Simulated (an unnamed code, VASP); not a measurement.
## HgTe: VASP beside the unnamed code

```
Hg Te
1.0
     4.65544    0.00000    0.00000
    -2.32772    4.03173    0.00000
     0.00000    0.00000   10.42319
Hg Te
3 3
Direct
  0.31614 0.31614 0.00000
  0.00000 0.68386 0.66667
  0.68386 0.00000 0.33333
  0.48557 0.48557 0.50000
  0.00000 0.51443 0.16667
  0.51443 0.00000 0.83333
```

Measurements of this composition are mostly on another form, of space group No. 216.

Alike in both runs: task single point; functional PBEsol; k mesh 4 × 4 × 2; no spin polarisation.

|  | VASP | unnamed code |
| --- | --- | --- |
| version | VASP 6.6.1 | unnamed code |
| potentials or method | VASP PAW PBE potentials, release 64 (Hg, Te) | plane waves, PAW |
| plane-wave cutoff (eV) | 520 | 420 |
| occupations | gaussian, width 0.01 eV | fixed |
| valence electrons in the cell | 54 | 108 |

The unnamed code gave:

* gap on the k mesh at the Fermi level (eV): 0.60

Problem. What did VASP give for the same quantities?

Solution. gap on the k mesh at the Fermi level (eV): 0.59.

The two sets of potentials don't hold the same shells in valence.

Caveats: spin-orbit coupling is left out, which moves the levels of the heavy elements. A k mesh can miss the band edges.
